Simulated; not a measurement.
# Two inputs for NaH4BrO2

Cell: a computed structure from the Materials Project (it need not be an observed phase), taken as it stands.

```cif
data_NaH4BrO2
_symmetry_space_group_name_H-M 'P2_1/c'
_symmetry_Int_Tables_number 14
_cell_length_a 6.6437
_cell_length_b 10.4712
_cell_length_c 6.8005
_cell_angle_alpha 90.000
_cell_angle_beta 113.446
_cell_angle_gamma 90.000
loop_
_atom_site_label
_atom_site_type_symbol
_atom_site_symmetry_multiplicity
_atom_site_Wyckoff_symbol
_atom_site_fract_x
_atom_site_fract_y
_atom_site_fract_z
Na Na 4 e 0.0131 0.6677 0.9567
H5 H 4 e 0.2348 0.9625 0.8652
H9 H 4 e 0.3648 0.0158 0.7350
H13 H 4 e 0.6415 0.7896 0.5846
H17 H 4 e 0.7746 0.5979 0.2228
Br Br 4 e 0.2993 0.8854 0.2102
O25 O 4 e 0.7834 0.0107 0.2803
O26 O 4 e 0.2085 0.3142 0.8221
```

One atom of each set is listed.

Reference run. Method: Kohn–Sham DFT, PBE, plane waves and PAW, scalar-relativistic, 420 eV cutoff, Γ-centred 4×2×4 k-points, Fermi–Dirac smearing 0.02 eV.

Task: The input is changed as follows: `basis.ecutrho_ratio`: not typed → 6. What happens to V_zz (10²¹ V/m²) and η?

Result: 

| site | V_zz reference | η reference | V_zz changed | η changed |
| --- | --- | --- | --- | --- |
| Na | -0.61 | 0.63 | -0.62 | 0.64 |
| H5 | 3.50 | 0.13 | 3.50 | 0.13 |
| H9 | 3.52 | 0.12 | 3.52 | 0.12 |
| H13 | 3.92 | 0.12 | 3.92 | 0.12 |
| H17 | 3.42 | 0.13 | 3.42 | 0.13 |
| Br | 3.13 | 0.57 | 3.13 | 0.57 |
| O25 | -14.08 | 0.80 | -14.09 | 0.80 |
| O26 | -14.67 | 0.77 | -14.67 | 0.77 |

No V_zz moves by more than 0.01. SCF iterations: 7 and 7.

On the reference run: The lattice is static: at room temperature water may turn and average the couplings of its hydrogen.

Of two timed runs behind this (inputs of 32 atoms), the shorter took 81 s of wall time and the longer 95 s, on one thread of Arm Neoverse V1. Launch command: `dft run input.yaml --threads 1 --pin off --max-ram 2560MiB --backend cpu --events-out ev --progress --plain --runs-dir out`. The hosts were shared with other jobs. The program was a development build.
